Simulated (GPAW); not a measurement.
The system is CdSe (Cadmoselite).

```
Cd Se
1.0
     4.30000    0.00000    0.00000
    -2.15000    3.72391    0.00000
     0.00000    0.00000    7.02000
Cd Se
2 2
Direct
  0.66667 0.33333 0.50000
  0.33333 0.66667 0.00000
  0.66667 0.33333 0.88500
  0.33333 0.66667 0.38500
```

| Item | Value |
| --- | --- |
| Program | GPAW 26.7.0 |
| Task | relaxation of cell and atoms |
| Functional | revPBE |
| Dispersion | D4 |
| Potentials or basis | the program's PAW data sets (release 1.2.1) made for this functional |
| Cutoff | 600 eV |
| Basis | pw |
| k mesh | 5 × 5 × 3 |
| Occupations | fermi-dirac, width 0.05 eV |
| Spin | no spin polarisation |

At the start: pressure 0.6 GPa; volume 28.10 Å³/atom.

Question: How do energy, volume and symmetry change on relaxing?

Answer: Over 6 steps the energy falls by 5.6 meV/atom and the volume is 28.40 Å³/atom (+1.1 %); space group P6_3mc (No. 186, to 0.05 Å).

Step by step:
```
step  energy change (eV)  largest force (eV/Å)  pressure (GPa)  volume (Å³)
   1              0.0000                0.2899            0.64       112.41
   2             -0.0063                0.2486            0.55       112.55
   3             -0.0218                0.0150            0.12       113.32
   4             -0.0219                0.0057            0.13       113.30
   5             -0.0220                0.0095            0.12       113.33
   6             -0.0222                0.0198            0.00       113.60
```

Final structure:
```
Cd Se
1.0
     4.32395    0.00000    0.00000
    -2.16198    3.74465    0.00000
     0.00000    0.00000    7.01608
Cd Se
2 2
Cartesian
  2.1620 1.2482 3.5345
  0.0000 2.4964 0.0265
  2.1620 1.2482 6.1827
  0.0000 2.4964 2.6747
```

Caveat: the real-space grid changes only in steps as the cell moves.

Time and hardware: the revPBE+D4 cell relaxation behind this (4 atoms in its input) took 77 s on one thread of Intel Xeon Platinum 8488C (Sapphire Rapids). The host was shared with other jobs.
